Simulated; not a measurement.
input.yaml for PdRh

```yaml
crystal:
  lattice:
    - [1.3792149729, 0.7962901359, 4.4952460509]
    - [-1.3792149729, 0.7962901359, 4.4952460509]
    - [0.0, -1.5925802718, 4.4952460509]
  atoms:
    - { symbol: Pd, position: [0.0, 0.0, 0.0] }
    - { symbol: Rh, position: [0.5, 0.5, 0.5] }
basis:
  ecutwfc: 420
kpoints:
  mp_grid: { grid: [7, 2, 1], shift: [0.25, 0.25, 0.25] }
hamiltonian:
  xc: pbe
scf:
  occupations: { method: cold, width: 0.19 }
  lower_state_search: "off"
  n_extra_bands: 1
  max_iter: 30
  convergence: { dr2_threshold: "1e-10 eV" }
output:
  forces: true
  stress: true
  eigenvalues: true
```

Command:

```bash
dft run input.yaml --threads 1 --pin off --max-ram 1331MiB --backend cpu --events-out ev --progress --plain --runs-dir out
```

Output, shortened (HF is the Harris–Foulkes energy, dr2 the density residual in eV):

```text
Warning: crystal.symmetry: narrowed to the stabiliser of the k-point mesh — unitary ops 12 → 2; excluded 10 operations that carry the 7×2×1 mesh (shift [0.25, 0.25, 0.25]) neither onto itself nor onto its reverse (the run samples exactly the mesh kpoints.mp_grid names, as under crystal.symmetry.detect: false, and its converged state has the mesh's symmetry, not the crystal's …
basis.fft_grid_basis auto: the FFT boxes are laid along the combinations [[1, 0, -1], [0, 1, -1], [0, 0, 1]] of the cell's own vectors, 2.758, 2.758 and 4.769 Å long. The dense box has 20×20×32 points. Along the cell's own vectors, as sized, it would have 32×32×32, 2.56 times as many. Of the 12 symmetry operations that the crystal satisfies within crystal.symmetry.tolerance (time reversal apart …
scf.n_extra_bands = 1 over 18 filled bands (N_el = 35.0): the run solves 19 bands
Pseudopotential: Pd, paw, valence charge 18, recommended cutoff 420 eV (normal)
Pseudopotential: Rh, paw, valence charge 17, recommended cutoff 420 eV (normal)
Crystal: 2 atoms, lattice volume = 29.622 Å³
Basis set: ecut = 420 eV, 555 PW (Γ), FFT grids on a1−a3, a2−a3, a3, exchange–correlation on 40×40×64 points (8 copies of the dense FFT grid, shifted against one another)
Bands: 19, of which v1, the nominal top of the filled ones, is band 18 counted from 1 (17 counted from 0)
Symmetry: 2 space group operations
k-points: 14
Initial density: superposition of atomic densities, corrected by the library's trained network
SCF iter   1: HF=-13375.392987 eV  Δρ=2.16e-2  dr2=4.76e-2
SCF iter   2: HF=-13375.384184 eV  S|Δr|=    0.00e0  Δρ=9.40e-3  dr2=8.99e-3
SCF iter   3: HF=-13375.382267 eV  S|Δr|=    0.00e0  Δρ=2.45e-3  dr2=6.29e-4
SCF iter   4: HF=-13375.382208 eV  S|Δr|=    0.00e0  Δρ=4.38e-4  dr2=4.12e-5
   ...
SCF iter   8: HF=-13375.382221 eV  S|Δr|=    0.00e0  Δρ=5.75e-6  dr2=3.97e-9
SCF iter   9: HF=-13375.382221 eV  S|Δr|=    0.00e0  Δρ=1.19e-6  dr2=1.87e-10
SCF iter  10: F=-13375.382221 eV  HF=-13375.382221 eV  S|Δr|=    0.00e0  Δρ=2.67e-7  dr2=1.27e-11
SCF 1 converged in 10 iterations: F = -13375.382221 eV  dr2 = 1.27e-11
SCF converged after 10 iterations
Stability not checked: this state was not tested for a lower state beside it, because cold or Methfessel-Paxton smearing, or corrected tetrahedra, fill the levels in a way that the test cannot read (fill_not_monotonic; see scf.lower_state_search)
Free energy (F): -13375.382221 eV
E sigma→0 (E₀):  -13375.376845 eV
Entropy (-TS):   -0.016131 eV (-8.065 meV/atom)
Fermi energy:    20.124015 eV
Step filling:    the computed levels leave a gap of 0.0314 eV = 0.2 smearing widths at the electron count; against every level under it full and every level over it empty, smearing changes F+E_penalty+E_count by -13.076 meV and its σ→0 estimate by -7.699 meV
--- Forces (eV/Å), atoms counted from 1 ---
  atom   1  Pd     0.00000000     0.00000000     0.00000000
  atom   2  Rh     0.00000000     0.00000000     0.00000000
--- Stress (GPa, compression-positive) ---
        1.487712      -2.333657       1.899343
       -2.333657      -2.644354       2.073641
        1.899343       2.073642      -1.485625
  P = ⅓ Tr σ = -0.8808 GPa (-8.808 kbar)
```

The inputs are trials, many of them unsound on purpose. Their numbers show the effect of the settings and aren't properties of the material.

Timing: of two timed runs behind this (PBE single point; inputs of 2 atoms), the shorter took 2.6 s of wall time and the longer 2.7 s, on one thread (processor not recorded). The program was a development build.
